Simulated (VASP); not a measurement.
**From an unnamed-code input to VASP: ZnCl$_{2}$ (measured structure)**

Unnamed-code input

```yaml
crystal:
  lattice:
    - [-2.7635619283, 2.7635619283, 5.0760762344]
    - [2.7635619283, -2.7635619283, 5.0760762344]
    - [2.7635619283, 2.7635619283, -5.0760762344]
  atoms:
    - { symbol: Zn, position: [0.0, 0.0, 0.0] }
    - { symbol: Zn, position: [0.75, 0.25, 0.5] }
    - { symbol: Cl, position: [0.375, 0.3582035086, 0.4832035086] }
    - { symbol: Cl, position: [0.6417964914, 0.125, 0.0167964914] }
    - { symbol: Cl, position: [0.875, 0.8917964914, 0.5167964914] }
    - { symbol: Cl, position: [0.1082035086, 0.625, -0.0167964914] }
kpoints:
  mp_grid: { grid: [6, 6, 6] }
  band_path:
    path:
      - [0.0, 0.0, 0.0]
      - [0.0, 0.0, 0.5]
      - [0.25, 0.25, 0.25]
      - [0.0, 0.5, 0.0]
      - [0.5, 0.5, -0.5]
      - [0.3241006707, 0.6758993293, -0.3241006707]
      - [-0.3241006707, 0.3241006707, 0.3241006707]
      - [-0.1482013415, 0.1482013415, 0.5]
      - [0.5, 0.5, -0.1482013415]
    npoints: 1
hamiltonian:
  xc: pbe
scf:
  occupations: { method: fermi_dirac, width: 0.02 }
  n_extra_bands: 5
output:
  forces: true
  stress: true
  eigenvalues: true
```

**Question.** Write VASP inputs for this cell and level of theory.

**Answer.** 

INCAR

```
ISMEAR = -1
LWAVE = .FALSE.
EDIFF = 1E-7
NELM = 120
ISIF = 2
LASPH = .TRUE.
LREAL = .FALSE.
NBANDS = 35
GGA = PE
NSW = 0
IBRION = -1
LCHARG = .FALSE.
ENCUT = 520
SIGMA = 0.02
PREC = Accurate
```

KPOINTS

```
KPOINTS created by Atomic Simulation Environment
0
Gamma
6 6 6
0 0 0
```

KPOINTS_OPT

```
special points
9
Reciprocal
0.0000000000 0.0000000000 0.0000000000 1
0.0000000000 0.0000000000 0.5000000000 1
0.2500000000 0.2500000000 0.2500000000 1
0.0000000000 0.5000000000 0.0000000000 1
0.5000000000 0.5000000000 -0.5000000000 1
0.3241006707 0.6758993293 -0.3241006707 1
-0.3241006707 0.3241006707 0.3241006707 1
-0.1482013415 0.1482013415 0.5000000000 1
0.5000000000 0.5000000000 -0.1482013415 1
```

POSCAR

```
Zn Cl
 1.0000000000000000
    -2.7635619282921731    2.7635619282921731    5.0760762344274308
     2.7635619282921731   -2.7635619282921731    5.0760762344274308
     2.7635619282921731    2.7635619282921731   -5.0760762344274308
 Zn  Cl
   2   4
Cartesian
 -0.0000000000000000  0.0000000000000000  0.0000000000000000
 -0.0000000000000001  2.7635619282921740  2.5380381172137150
  1.2889446757777807  1.3817809641460868  1.2690190586068570
 -1.3817809641460868  1.4746172525143921  3.8070571758205736
  1.4746172525143921  1.3817809641460868  6.3450952930342917
  1.3817809641460863 -1.4746172525143921  3.8070571758205722
```

VASP ran with the recommended PBE PAW datasets (52 valence electrons in the cell). Other inputs would serve too.

```json
{"": "gap between bands v and c", "unnamed code": "4.13 eV", "VASP": "4.14 eV"}
{"": "least direct gap", "unnamed code": "4.13 eV", "VASP": "4.14 eV"}
{"": "pressure", "unnamed code": "1.7 GPa", "VASP": "1.7 GPa"}
{"": "largest force", "unnamed code": "0.15 eV/Å", "VASP": "0.17 eV/Å"}
```

Each program uses its own PAW datasets. VASP's cell holds 52 valence electrons and the unnamed code's 52. The unnamed code's stress includes a Pulay correction; VASP's doesn't.

Cost: the PBE single point behind this (6 atoms in its input) took 3.2 min of wall time on one MPI rank of Intel Xeon Platinum 8488C. Launch command: `mpirun -np 1 vasp_std`. The host was shared, so the time is rough.
